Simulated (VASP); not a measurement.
LaSb under changes of volume

One of the cells (32.846 Å³/atom); the others are scaled copies at fixed shape and fractional positions:

```xyz
2
Lattice="0.0000 3.2026 3.2026 3.2026 0.0000 3.2026 3.2026 3.2026 0.0000" Properties=species:S:1:pos:R:3 pbc="T T T"
La    0.0000    0.0000    0.0000
Sb    3.2026    3.2026    3.2026
```

- Program: VASP 6.6.1
- Functional: LDA
- Potentials or basis: VASP PAW LDA potentials, release 64 (La, Sb)
- Cutoff: 520 eV
- k mesh: 6 × 6 × 6
- Occupations: fermi-dirac, width 0.05 eV
- Spin: no spin polarisation

```csv
volume (Å³/atom),energy over the lowest point (meV/atom),pressure (GPa)
31.533,?,?
32.190,2.75,1.2
32.846,0.00,0.0
33.503,2.16,-1.1
34.160,8.82,-2.2
```

What does the run at 31.533 Å³/atom give?

Energy over the lowest point 10.84 meV/atom; pressure 2.6 GPa.

Worked out: A Birch-Murnaghan fit of order 2 (a polynomial in V^(-2/3)) to the other rows has its minimum at 32.87 Å³/atom with B0 = V·E''(V) = 60 GPa. It gives 10.98 meV/atom at 31.533 Å³/atom, against the run's 10.84, and -dE/dV = 2.7 GPa, against 2.6.

Energies are extrapolated to zero smearing.

Run times: 4 timed runs behind this (LDA equation of state; inputs of 2 atoms) needed 12 s of wall time each, on one MPI rank of Intel Xeon Platinum 8488C (Sapphire Rapids). Launch command: `mpirun -np 1 vasp_std > vasp.out`. The hosts were shared, so the times are rough.
